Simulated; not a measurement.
Al on a Yb site + Yb on an Al site in YbAl4Mo2, calculated

All numbers are calculated (PBE, no spin polarisation, no spin-orbit coupling; PAW set soft_2, 420 eV, k-mesh 3×3×3), not measured.

The relaxed host crystal (no gap at this level of theory):

```
Al Mo Yb
1.0
    -3.37255    3.37255    2.66209
     3.37255   -3.37255    2.66209
     3.37255    3.37255   -2.66209
Al Mo Yb
4 2 1
Direct
  0.30469 0.30469 0.60938
  0.69531 0.30469 0.00000
  0.30469 0.69531 0.00000
  0.69531 0.69531 0.39062
  0.25000 0.75000 0.50000
  0.75000 0.25000 0.50000
  0.00000 0.00000 0.00000
```

Supercell of 28 atoms, rows of the matrix [[0,-1,1],[1,0,-1],[1,2,1]] times the cell vectors; Al on a Yb site at (0.000, 0.000, 0.000); Yb on an Al site at (0.305, -0.695, -0.391) in fractions of the cell above. Atoms are relaxed at the host's cell, from a start shaken by 0.03 Å near the defect.

```json
{"charge": "0", "gap of the cell on the mesh (eV)": "0.00"}
```

Formation energy of the neutral defect: 4.38 eV; no atoms are exchanged with the outside, so it hangs on no chemical potential.

Caveats: 4f shell without a U, which puts 4f levels too near the Fermi level; small supercell, so energies and levels can be off by tenths of an eV; one random start near the defect, so other minima are possible.

Wall time of the runs, where recorded: PBE single point (28 atoms), 5 s; PBE cell relaxation (7 atoms), 11 s; PBE relaxation (28 atoms), 2.2 min. They ran on 8 threads of Intel Xeon Platinum 8488C (Sapphire Rapids). The times give a sense of scale, and aren't a controlled comparison. The machines were shared, and the program was a development build.
